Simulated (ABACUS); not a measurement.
TiMo under changes of volume

One of the cells (15.989 Å³/atom); the others are scaled copies at fixed shape and fractional positions:

```
CELL_PARAMETERS angstrom
1.59357 -2.36042 0.00000
1.59357 2.36042 0.00000
0.00000 0.00000 4.25072
ATOMIC_POSITIONS crystal
Mo 0.00000 0.00000 0.00000
Ti 0.50000 0.50000 0.50000
```

The cell comes from a database or a generator and needn't be the stable form of this composition.

```yaml
Program: ABACUS 3.10.1
Functional: PBE
Potentials_or_basis: PseudoDojo NC SR 0.4.1 PBE standard
Cutoff: 1143 eV
Density_cutoff: 4572 eV
Basis: plane waves
k_mesh: 10 × 10 × 6
Occupations: fermi-dirac, width 0.05 eV
Spin: no spin polarisation
```

```tsv
volume (Å³/atom)	energy over the lowest point (meV/atom)	pressure (GPa)
15.030	33.09	11.9
15.350	?	?
15.669	3.14	3.5
15.989	0.00	-0.2
16.309	3.80	-3.5
16.629	13.90	-6.5
16.948	29.74	-9.2
```

Task: What does the run at 15.350 Å³/atom give?

Result: Energy over the lowest point 13.91 meV/atom; pressure 7.5 GPa.

Worked out: A Birch-Murnaghan fit of order 3 (a polynomial in V^(-2/3)) to the other rows has its minimum at 15.97 Å³/atom with B0 = V·E''(V) = 175 GPa and B' = 3.7 at fixed shape and positions, which overstates the stiffness. It gives 13.90 meV/atom at 15.350 Å³/atom, against the run's 13.91, and -dE/dV = 7.4 GPa, against 7.5.

Energies are extrapolated to zero smearing.

Caveats: there are fewer bands than atomic start orbitals, so a level may be missed at k points of high symmetry.

Timing: 7 timed runs behind this (PBE equation of state; inputs of 2 atoms) needed 9.6 to 22 s of wall time each (median 12 s), on 4 MPI ranks of Intel Xeon 6975P-C (Granite Rapids). Launch command: `OMP_NUM_THREADS=1 mpirun -np 4 abacus > log`. The hosts were shared, so the times are rough.
